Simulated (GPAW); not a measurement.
MnI2:

```xyz
3
Lattice="4.1600 0.0000 0.0000 -2.0800 3.6027 0.0000 0.0000 0.0000 6.8200" Properties=species:S:1:pos:R:3 pbc="T T T"
I     2.0800    1.2009    5.1150
I     0.0000    2.4018    1.7050
Mn    0.0000    0.0000    0.0000
```

Program: GPAW 26.7.0. Alike in all runs: spin collinear, ferromagnetic start; cell as given; k mesh 6 × 6 × 3.

Task: Order these runs on this cell by their band gap on the k mesh, lowest first.
A. level PBEsol+U; potentials or basis PAW data sets generated in the run's folder for this functional, pw; U Mn d U = 2 eV; cutoff (eV) 600; smearing fermi-dirac 0.05 eV; band path GMKGALHA,LM,KH; band points 60
B. level LDA; potentials or basis the program's PAW data sets (release 1.2.1) made for this functional, pw; cutoff (eV) 450; smearing fermi-dirac 0.001 eV; response ecut 80 eV; response k mesh 12 × 12 × 6; response bands 45
C. level PBEsol+U; potentials or basis PAW data sets generated in the run's folder for this functional, pw; U Mn d U = 3 eV; cutoff (eV) 600; smearing fermi-dirac 0.05 eV; band path GMKGALHA,LM,KH; band points 60
D. level PBEsol+U; potentials or basis PAW data sets generated in the run's folder for this functional, pw; U Mn d U = 8 eV; cutoff (eV) 600; smearing fermi-dirac 0.05 eV; band path GMKGALHA,LM,KH; band points 60
E. level PBEsol; potentials or basis PAW data sets generated in the run's folder for this functional, pw; cutoff (eV) 600; smearing fermi-dirac 0.05 eV; band path GMKGALHA,LM,KH; band points 60

Result: B (0.89 eV), E (1.12 eV), A (2.01 eV), C (2.37 eV), D (3.02 eV).

Caveats: spin-orbit coupling is left out, which moves the levels of the heavy elements; the long-wavelength limit can be off by several per cent where d states take part (some runs).

A k mesh can miss the band edges.

Cost: 5 timed runs behind this (inputs of 3 atoms) needed 3.9 to 14 min of wall time each (median 4 min), on one thread of Arm Neoverse V1 or Arm Neoverse V2. Among them: PBEsol band structure, 3.9 min; PBEsol+U band structure (3 runs), 3.9 to 4 min each. This isn't a like-for-like benchmark. The hosts were shared, so the times are rough.
